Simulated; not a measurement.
ZnPt, DFT, PBE, all-electron PAW with datasets made for the crystal, scalar-relativistic, run on 1 thread of Intel(R) Xeon(R) 6975P-C (Granite Rapids) on a shared host.

The cell is COD entry 1522602, as deposited and not checked against the literature; nothing was relaxed. The listed cell was then made from it by scaling, straining or moving an atom.

Command: `dft run input.yaml --threads 1 --pin off --max-ram 2048MiB --backend cpu --events-out ev --progress --plain --runs-dir out`

```yaml
crystal:
  lattice:
    - [2.83536, 0.0, 0.0]
    - [0.0, 2.83536, 0.0]
    - [0.0, 0.0, 3.51]
  atoms:
    - { symbol: Zn, position: [0.5, 0.5, 0.5] }
    - { symbol: Pt, position: [0.0, 0.0, 0.0] }
kpoints:
  mp_grid: { grid: [11, 11, 9] }
scf:
  occupations: { method: fermi_dirac, width: 0.05 }
hamiltonian:
  xc: pbe
  pseudopotentials: { kind: all_electron, datasets: crystal }
output:
  forces: true
  stress: true
  eigenvalues: true
  efg: { contact_densities: true }
```

**Question.** How large is the problem that the program sets up?

**Answer.** 105 irreducible k-points, 293 plane waves at Γ, 15 bands.

**Question.** Estimate the wall time and the peak memory.

**Answer.** 8.4 s of wall time for 9 SCF iterations, with a peak of 0.64 GiB. Times on shared machines scatter by tens of per cent.

**Question.** And the same cell and mesh by full-potential LAPW, asked for forces, stress, eigenvalues, on the same hardware?

**Answer.** 20 s, peak memory 0.66 GiB.

**Question.** And the same cell and mesh by PAW (frozen-core files), asked for forces, stress, eigenvalues, efg, write_density, write_potential, elf, on the same hardware?

**Answer.** 3.2 s, peak memory 0.47 GiB.
